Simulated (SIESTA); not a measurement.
The system is BiO.

```
CELL_PARAMETERS angstrom
1.99990 1.15464 3.12233
-1.99990 1.15464 3.12233
0.00000 -2.30928 3.12233
ATOMIC_POSITIONS crystal
Bi 0.00727 0.00727 0.00727
O 0.26773 0.26773 0.26773
```

The cell comes from a database or a generator and needn't be the stable form of this composition.

- Program: SIESTA 5.4.2
- Task: single point
- Functional: PBE
- Potentials or basis: PseudoDojo 0.4 standard (PBE files)
- Basis: DZP (energy shift 0.003 Ry; two zetas on semicore shells)
- Grid cutoff: 800 Ry
- Energy shift: 0.003 Ry
- k mesh: 8 × 8 × 8
- Occupations: fermi-dirac, width 0.05 eV
- Spin: no spin polarisation

On this cell: pressure 2.7 GPa; largest force 0.025 eV/Å; band gap on the k mesh none (metal or under the smearing width).

The same run follows on a disturbed copy (atoms moved at random, drawn with an rms of 0.05 Å):

```
Bi O
1.0
     1.99990    1.15464    3.12233
    -1.99990    1.15464    3.12233
     0.00000   -2.30928    3.12233
Bi O
1 1
Direct
  0.01275 0.01341 0.99617
  0.26991 0.27340 0.26041
```

Task: What changes?

Result: The energy (extrapolated to zero smearing) moves by +0.1 meV/atom; pressure 2.7 GPa; largest force 0.040 eV/Å; band gap on the k mesh none (metal or under the smearing width).

Forces on the atoms (eV/Å):
```
Bi  -0.012 -0.029  0.025
O    0.012  0.028 -0.025
```

Stress tensor (GPa, compression positive):
```
 2.59 -0.06 -0.06
-0.06  2.91 -0.15
-0.06 -0.15  2.45
```

Caveats: spin-orbit coupling is left out, which moves the levels of the heavy elements; the basis of atomic orbitals isn't converged, which shifts pressures, moduli and gaps; an odd number of electrons without spin polarisation forces a metal; a magnetic or distorted state may lie lower.

Of two timed runs behind this (PBE single point; inputs of 2 atoms), the shorter took 39 s of wall time and the longer 41 s, on one thread of Arm Neoverse V1. Launch command of the longer: `siesta < BiO.fdf > BiO.out 2>&1`. The hosts were shared, so the times are rough.
